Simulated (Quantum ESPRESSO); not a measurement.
# SiNi3 (Pm-3m) in Quantum ESPRESSO: notebook

The runs below take SiNi3 through single point, equation of state, with LDA.

Program: Quantum ESPRESSO 7.5. These are calculated values, not measurements. Logs are shortened: lines on timing, memory, paths and dates and some standing lists are left out, and cuts for length are marked.

## 1. Starting point

The structure is cubic, space group Pm-3m (No. 221). Conventional cell: a = 3.542 Å, b = 3.542 Å, c = 3.542 Å, α = 90.00°, β = 90.00°, γ = 90.00°. Around Ni (site symmetry 4/mmm) lie 8 Ni at 2.50 Å and 4 Si at 2.50 Å. Si (site symmetry m-3m) has 12 Ni at 2.50 Å as nearest neighbours.

## 2. Single point, LDA, collinear spin, ferromagnetic start, 10.44 Å³/atom

Contents of pw.in:

```
&CONTROL
  calculation = 'scf'
  prefix = 'pwscf'
  outdir = './tmp'
  pseudo_dir = './pseudo'
  tprnfor = .true.
  tstress = .true.
  disk_io = 'nowf'
/
&SYSTEM
  ibrav = 0
  nat = 4
  ntyp = 2
  ecutwfc = 45
  ecutrho = 360
  nbnd = 42
  occupations = 'smearing'
  smearing = 'fd'
  degauss = 0.00367493
  nspin = 2
  starting_magnetization(1) = 0.0556
  starting_magnetization(2) = 0
/
&ELECTRONS
  conv_thr = 8d-10
  electron_maxstep = 120
  mixing_beta = 0.3
/
ATOMIC_SPECIES
Ni    58.6934 ni_lda_v1.4.uspp.F.UPF
Si    28.0850 si_lda_v1.uspp.F.UPF
CELL_PARAMETERS angstrom
   3.4696939971    0.0000000000    0.0000000000
   0.0000000000    3.4696939971    0.0000000000
   0.0000000000    0.0000000000    3.4696939971
ATOMIC_POSITIONS crystal
Ni     0.5000000000    0.5000000000    0.0000000000
Ni     0.5000000000    0.0000000000    0.5000000000
Ni     0.0000000000    0.5000000000    0.5000000000
Si     0.0000000000    0.0000000000    0.0000000000
K_POINTS automatic
8 8 8 0 0 0
```

Potentials or basis: GBRV 1.5 LDA.

The run is started by

```
$ OMP_NUM_THREADS=1 mpirun -n 2 pw.x -nk 2 -in pw.in > pw.out
```

pw.out:

```text
This program is part of the open-source Quantum ESPRESSO suite
     for quantum simulation of materials; please cite
         "P. Giannozzi et al., J. Phys.:Condens. Matter 21 395502 (2009);
         "P. Giannozzi et al., J. Phys.:Condens. Matter 29 465901 (2017);
         "P. Giannozzi et al., J. Chem. Phys. 152 154105 (2020);
     in publications or presentations arising from this work. More details at

     Message from routine setup:
     using ibrav=0 with symmetry is DISCOURAGED, use correct ibrav instead

     K-points division:     npool     =       2
     Subspace diagonalization in iterative solution of the eigenvalue problem:
     a serial algorithm will be used

     G-vector sticks info
     --------------------
     sticks:   dense  smooth     PW     G-vecs:    dense   smooth      PW
     Sum        1229     613    193                32531    11513    2007

     Using Slab Decomposition

     bravais-lattice index     =            0
     lattice parameter (alat)  =       6.5568  a.u.
     unit-cell volume          =     281.8838 (a.u.)^3
     number of atoms/cell      =            4
     number of atomic types    =            2
     number of electrons       =        58.00
     number of Kohn-Sham states=           42
     kinetic-energy cutoff     =      45.0000  Ry
     charge density cutoff     =     360.0000  Ry
     scf convergence threshold =      8.0E-10
     mixing beta               =       0.3000
     number of iterations used =            8  plain     mixing
     Exchange-correlation= SLA  PZ   NOGX NOGC
                           (   1   1   0   0   0   0   0)

     celldm(1)=   6.556771  celldm(2)=   0.000000  celldm(3)=   0.000000
     celldm(4)=   0.000000  celldm(5)=   0.000000  celldm(6)=   0.000000

     crystal axes: (cart. coord. in units of alat)
               a(1) = (   1.000000   0.000000   0.000000 )
               a(2) = (   0.000000   1.000000   0.000000 )
               a(3) = (   0.000000   0.000000   1.000000 )

     reciprocal axes: (cart. coord. in units 2 pi/alat)
               b(1) = (  1.000000  0.000000  0.000000 )
               b(2) = (  0.000000  1.000000  0.000000 )
               b(3) = (  0.000000  0.000000  1.000000 )

     PseudoPot. # 1 for Ni read from file:
     ni_lda_v1.4.uspp.F.UPF
     Pseudo is Ultrasoft + core correction, Zval = 18.0
     Generated by new atomic code, or converted to UPF format
     Using radial grid of  865 points,  6 beta functions with:
                l(1) =   0
                l(2) =   0
                l(3) =   1
                l(4) =   1
                l(5) =   2
                l(6) =   2
     Q(r) pseudized with 10 coefficients,  rinner =    0.980   0.980   0.980
                                                       0.980   0.980

[... 79 lines left out ...]

     Initial potential from superposition of free atoms

     starting charge      51.9994, renormalised to      58.0000
     Starting wfcs are   43 randomized atomic wfcs

     Self-consistent Calculation

     iteration #  1     ecut=    45.00 Ry     beta= 0.30
     Davidson diagonalization with overlap
     ethr =  1.00E-02,  avg # of iterations =  5.8

     total energy              =   -1003.57246292 Ry
     estimated scf accuracy    <     133.90416284 Ry
[... 154 lines left out ...]
     iteration # 17     ecut=    45.00 Ry     beta= 0.30
     Davidson diagonalization with overlap
     ethr =  7.17E-12,  avg # of iterations =  2.6

     Magnetic moment per site  (integrated on atomic sphere of radius R)
     atom   1 (R=0.292)  charge= 16.7690  magn= -0.0000
     atom   2 (R=0.292)  charge= 16.7690  magn= -0.0000
     atom   3 (R=0.292)  charge= 16.7690  magn= -0.0000
     atom   4 (R=0.292)  charge=  2.0584  magn=  0.0000

     End of self-consistent calculation

 ------ SPIN UP ------------

          k = 0.0000 0.0000 0.0000 (  1419 PWs)   bands (ev):

   -84.8995 -84.8563 -84.8563 -45.8157 -45.8157 -45.8157 -45.7482 -45.7482
   -45.7482 -45.5735 -45.5735 -45.5735   5.3721  12.4236  13.2800  13.2800
    13.8050  13.8050  13.8050  15.9208  15.9208  15.9208  16.6411  16.6411
    16.6411  16.9093  16.9093  17.2625  17.5919  17.5919  17.5919  22.5949
    24.0477  24.0477  28.2266  28.2266  28.2266  31.7792  31.7792  31.7829
    31.7829  31.7829
[... 291 lines left out ...]
   -84.8705 -84.8705 -84.8705 -45.8414 -45.8354 -45.8354 -45.7600 -45.6921
   -45.6921 -45.6863 -45.5462 -45.5386   9.2121  12.5566  12.5566  13.1209
    13.6758  14.0581  14.0581  15.2247  15.2247  15.2868  15.8373  16.1712
    16.1712  16.2728  16.3198  16.8264  17.2653  17.4526  17.4526  19.2245
    21.9207  21.9207  22.3891  31.6296  33.9311  34.5001  34.5001  36.4790
    37.0702  37.0702

          k =-0.5000-0.5000-0.5000 (  1472 PWs)   bands (ev):

   -84.8705 -84.8705 -84.8705 -45.8414 -45.8414 -45.8414 -45.7677 -45.6863
   -45.6863 -45.6863 -45.5386 -45.5386   9.2405  13.0512  13.0512  13.0512
    13.7512  13.7512  13.7512  15.2185  15.2185  15.2185  16.0321  16.0321
    16.0321  16.2525  16.2525  17.0727  17.3458  17.3458  17.3458  18.9035
    21.6743  21.6743  21.6743  34.2871  34.2871  34.8088  34.8088  34.8088
    39.0708  39.0709

 ------ SPIN DOWN ----------

          k = 0.0000 0.0000 0.0000 (  1419 PWs)   bands (ev):

   -84.8995 -84.8563 -84.8563 -45.8157 -45.8157 -45.8157 -45.7483 -45.7483
   -45.7483 -45.5735 -45.5735 -45.5735   5.3721  12.4236  13.2800  13.2800
    13.8050  13.8050  13.8050  15.9208  15.9208  15.9208  16.6412  16.6412
    16.6412  16.9092  16.9092  17.2625  17.5919  17.5919  17.5919  22.5949
    24.0477  24.0477  28.2266  28.2266  28.2266  31.7792  31.7792  31.7829
    31.7829  31.7829
[... 291 lines left out ...]
   -84.8705 -84.8705 -84.8705 -45.8414 -45.8354 -45.8354 -45.7600 -45.6921
   -45.6921 -45.6863 -45.5462 -45.5386   9.2122  12.5566  12.5566  13.1209
    13.6758  14.0581  14.0581  15.2247  15.2247  15.2868  15.8373  16.1712
    16.1712  16.2728  16.3198  16.8264  17.2653  17.4526  17.4526  19.2245
    21.9207  21.9207  22.3891  31.6296  33.9311  34.5001  34.5001  36.4790
    37.0702  37.0702

          k =-0.5000-0.5000-0.5000 (  1472 PWs)   bands (ev):

   -84.8705 -84.8705 -84.8705 -45.8414 -45.8414 -45.8414 -45.7677 -45.6863
   -45.6863 -45.6863 -45.5386 -45.5386   9.2405  13.0512  13.0512  13.0512
    13.7512  13.7512  13.7512  15.2185  15.2185  15.2185  16.0321  16.0321
    16.0321  16.2525  16.2525  17.0727  17.3458  17.3458  17.3458  18.9035
    21.6743  21.6743  21.6743  34.2871  34.2871  34.8088  34.8088  34.8088
    39.0708  39.0709

     the Fermi energy is    17.5602 ev

!    total energy              =   -1039.38588910 Ry
     estimated scf accuracy    <          3.3E-10 Ry
     smearing contrib. (-TS)   =      -0.00125780 Ry
     internal energy E=F+TS    =   -1039.38463130 Ry

     The total energy is F=E-TS. E is the sum of the following terms:
     one-electron contribution =    -656.97980362 Ry
     hartree contribution      =     366.07962461 Ry
     xc contribution           =    -109.85900402 Ry
     ewald contribution        =    -638.62544828 Ry

     total magnetization       =     0.00 Bohr mag/cell
     absolute magnetization    =     0.00 Bohr mag/cell

     convergence has been achieved in  17 iterations

     Forces acting on atoms (cartesian axes, Ry/au):

     atom    1 type  1   force =     0.00000000    0.00000000    0.00000000
     atom    2 type  1   force =     0.00000000    0.00000000    0.00000000
     atom    3 type  1   force =     0.00000000    0.00000000    0.00000000
     atom    4 type  2   force =     0.00000000    0.00000000    0.00000000

     Total force =     0.000000     Total SCF correction =     0.000000

     Computing stress (Cartesian axis) and pressure

          total   stress  (Ry/bohr**3)                   (kbar)     P=      -84.93
  -0.00057733   0.00000000   0.00000000          -84.93        0.00        0.00
   0.00000000  -0.00057733   0.00000000            0.00      -84.93        0.00
   0.00000000   0.00000000  -0.00057733            0.00        0.00      -84.93

=------------------------------------------------------------------------------=
   JOB DONE.
=------------------------------------------------------------------------------=
```

It took 67 s on 2 MPI ranks of Arm Neoverse V1, shared host; peak memory 0.28 GiB.

What came out:

```yaml
Free_energy: -14141.5654 eV
Pressure: -8.5 GPa
Band_gap_on_the_k_mesh: none (metal or under the smearing width)
Net_moment: 0.00 μB per cell
Absolute_moment: 0.00 μB per cell
Valence_electrons_inside_the_program's_atomic_spheres: Ni 16.77; Si 2.06
```

## 3. Single point, LDA, collinear spin, ferromagnetic start, 10.66 Å³/atom

Edit pw.in of step 2 so:

```diff
@@ -32,5 +32,5 @@
 CELL_PARAMETERS angstrom
-   3.4696939971    0.0000000000    0.0000000000
-   0.0000000000    3.4696939971    0.0000000000
-   0.0000000000    0.0000000000    3.4696939971
+   3.4941292669    0.0000000000    0.0000000000
+   0.0000000000    3.4941292669    0.0000000000
+   0.0000000000    0.0000000000    3.4941292669
 ATOMIC_POSITIONS crystal
```

Potentials or basis: GBRV 1.5 LDA.

The run is started by

```
$ OMP_NUM_THREADS=1 mpirun -n 2 pw.x -nk 2 -in pw.in > pw.out
```

Wall time 66 s (2 MPI ranks of Arm Neoverse V1, shared host); peak memory 0.3 GiB.

The run converged. Its results:

```
Free energy                                           : -14141.5074 eV
Pressure                                              : -12.9 GPa
Band gap on the k mesh                                : none (metal or under the smearing width)
Net moment                                            : 0.00 μB per cell
Absolute moment                                       : 0.00 μB per cell
Valence electrons inside the program's atomic spheres : Ni 16.78; Si 2.07
```

## 4. Single point, LDA, collinear spin, ferromagnetic start, 10.89 Å³/atom

Edit pw.in of step 3 so:

```diff
@@ -32,5 +32,5 @@
 CELL_PARAMETERS angstrom
-   3.4941292669    0.0000000000    0.0000000000
-   0.0000000000    3.4941292669    0.0000000000
-   0.0000000000    0.0000000000    3.4941292669
+   3.5182274716    0.0000000000    0.0000000000
+   0.0000000000    3.5182274716    0.0000000000
+   0.0000000000    0.0000000000    3.5182274716
 ATOMIC_POSITIONS crystal
```

The run is started by

```
$ OMP_NUM_THREADS=1 mpirun -n 2 pw.x -nk 2 -in pw.in > pw.out
```

Run time: 75 s. Hardware: 2 MPI ranks of Arm Neoverse V1, shared host; peak memory 0.3 GiB.

It converged, with:

| Quantity | Value |
| --- | --- |
| Free energy | -14141.4265 eV |
| Pressure | -16.7 GPa |
| Band gap on the k mesh | none (metal or under the smearing width) |
| Net moment | 0.00 μB per cell |
| Absolute moment | 0.00 μB per cell |
| Valence electrons inside the program's atomic spheres | Ni 16.80; Si 2.09 |

## 5. Single point, LDA, collinear spin, ferromagnetic start, 11.11 Å³/atom

Edit pw.in of step 4 so:

```diff
@@ -32,5 +32,5 @@
 CELL_PARAMETERS angstrom
-   3.5182274716    0.0000000000    0.0000000000
-   0.0000000000    3.5182274716    0.0000000000
-   0.0000000000    0.0000000000    3.5182274716
+   3.5420000000    0.0000000000    0.0000000000
+   0.0000000000    3.5420000000    0.0000000000
+   0.0000000000    0.0000000000    3.5420000000
 ATOMIC_POSITIONS crystal
```

The run is started by

```
$ OMP_NUM_THREADS=1 mpirun -n 2 pw.x -nk 2 -in pw.in > pw.out
```

It took 81 s on 2 MPI ranks of Arm Neoverse V1, shared host; peak memory 0.3 GiB.

Results (log left out):

- Free energy: -14141.3257 eV
- Pressure: -20.1 GPa
- Band gap on the k mesh: none (metal or under the smearing width)
- Net moment: 0.00 μB per cell
- Absolute moment: 0.00 μB per cell
- Valence electrons inside the program's atomic spheres: Ni 16.81; Si 2.10

## 6. Single point, LDA, collinear spin, ferromagnetic start, 11.33 Å³/atom

Edit pw.in of step 5 so:

```diff
@@ -32,5 +32,5 @@
 CELL_PARAMETERS angstrom
-   3.5420000000    0.0000000000    0.0000000000
-   0.0000000000    3.5420000000    0.0000000000
-   0.0000000000    0.0000000000    3.5420000000
+   3.5654576373    0.0000000000    0.0000000000
+   0.0000000000    3.5654576373    0.0000000000
+   0.0000000000    0.0000000000    3.5654576373
 ATOMIC_POSITIONS crystal
```

Potentials or basis: GBRV 1.5 LDA.

The run is started by

```
$ OMP_NUM_THREADS=1 mpirun -n 2 pw.x -nk 2 -in pw.in > pw.out
```

Wall time 80 s (2 MPI ranks of Arm Neoverse V1, shared host); peak memory 0.3 GiB.

It converged, with:

* Free energy: -14141.2072 eV
* Pressure: -23.1 GPa
* Band gap on the k mesh: none (metal or under the smearing width)
* Net moment: 0.00 μB per cell
* Absolute moment: 0.00 μB per cell
* Valence electrons inside the program's atomic spheres: Ni 16.83; Si 2.11

## 7. Single point, LDA, collinear spin, ferromagnetic start, 11.55 Å³/atom

Edit pw.in of step 6 so:

```diff
@@ -32,5 +32,5 @@
 CELL_PARAMETERS angstrom
-   3.5654576373    0.0000000000    0.0000000000
-   0.0000000000    3.5654576373    0.0000000000
-   0.0000000000    0.0000000000    3.5654576373
+   3.5886106083    0.0000000000    0.0000000000
+   0.0000000000    3.5886106083    0.0000000000
+   0.0000000000    0.0000000000    3.5886106083
 ATOMIC_POSITIONS crystal
```

The run is started by

```
$ OMP_NUM_THREADS=1 mpirun -n 2 pw.x -nk 2 -in pw.in > pw.out
```

Wall time 88 s (2 MPI ranks of Arm Neoverse V1, shared host); peak memory 0.32 GiB.

The run converged. Its results:

| Property | Result |
| --- | --- |
| Free energy | -14141.0732 eV |
| Pressure | -25.7 GPa |
| Band gap on the k mesh | none (metal or under the smearing width) |
| Net moment | 0.00 μB per cell |
| Absolute moment | 0.00 μB per cell |
| Valence electrons inside the program's atomic spheres | Ni 16.84; Si 2.13 |

## 8. Single point, LDA, collinear spin, ferromagnetic start, 11.78 Å³/atom

Edit pw.in of step 7 so:

```diff
@@ -32,5 +32,5 @@
 CELL_PARAMETERS angstrom
-   3.5886106083    0.0000000000    0.0000000000
-   0.0000000000    3.5886106083    0.0000000000
-   0.0000000000    0.0000000000    3.5886106083
+   3.6114686170    0.0000000000    0.0000000000
+   0.0000000000    3.6114686170    0.0000000000
+   0.0000000000    0.0000000000    3.6114686170
 ATOMIC_POSITIONS crystal
```

The run is started by

```
$ OMP_NUM_THREADS=1 mpirun -n 2 pw.x -nk 2 -in pw.in > pw.out
```

It took 87 s on 2 MPI ranks of Arm Neoverse V1, shared host; peak memory 0.32 GiB.

The run converged. Its results:

```yaml
Free_energy: -14140.9257 eV
Pressure: -27.9 GPa
Band_gap_on_the_k_mesh: none (metal or under the smearing width)
Net_moment: 0.00 μB per cell
Absolute_moment: 0.00 μB per cell
Valence_electrons_inside_the_program's_atomic_spheres: Ni 16.86; Si 2.14
```

## 9. Equation of state, LDA, collinear spin, ferromagnetic start

Potentials or basis: GBRV 1.5 LDA.

No new run: the results of the series are fitted here.

What came out:

```
Equilibrium volume : 10.09 Å³/atom (rough: see the caveat)
Bulk modulus       : 260 GPa (rough)
```

Energy against volume, from the lowest point:
```
volume (Å³/atom)  energy (meV/atom)
          10.443               0.00
          10.665              14.51
          10.887              34.72
          11.109              59.94
          11.331              89.57
          11.554             123.06
          11.776             159.93
```

Caveat: the minimum lies near or beyond the end of the volumes run.
